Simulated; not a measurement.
**Fe**

```
CELL_PARAMETERS angstrom
-1.43152 1.43152 1.43152
1.43152 -1.43152 1.43152
1.43152 1.43152 -1.43152
ATOMIC_POSITIONS crystal
Fe 0.00000 0.00000 0.00000
```

The cell is the one relaxed in the Materials Project (mp-13), not relaxed further here; entries there can be hypothetical.

All numbers are computed: DFT, r2SCAN, all-electron LAPW, scalar-relativistic; DFT, r2SCAN, all-electron PAW with datasets made for the crystal, scalar-relativistic.

For LAPW: a Γ-centred 16×16×16 k mesh, Fermi–Dirac smearing of 0.08 eV, basis error target 1 meV/atom, spin-polarised from start moments Fe 3 μB. The crystal-made all-electron datasets (AE datasets) take a cutoff of 320 eV at this cell. The runs share mesh, smearing and spin set-up. Values come from LAPW unless marked.

```json
{
 "Moments in the spheres": "Fe 2.77 μB",
 "Volume per atom": "79.2 bohr³"
}
```

Question: Give the computed value. Band gap.

Answer: none: bands cross the Fermi level, a metal.

Question: Pressure at this cell: what does the calculation give?

Answer: 2.1 kbar.

Question: Predict this quantity. Moment of the cell.

Answer: 2.63 μB.

Question: Give the computed value. Density of states at the Fermi level (0.2 eV bin).

Answer: 0.75 states/eV per cell.

Question: Give the computed value. Contact hyperfine fields (crystal-made datasets).

Answer: Fe -34.4 T, core polarisation included, positive along the moment of the spin-up electrons.

Of two timed runs behind this, the shorter took 21 s of wall time and the longer 22 s, on one thread (processor not recorded). The program was a development build.
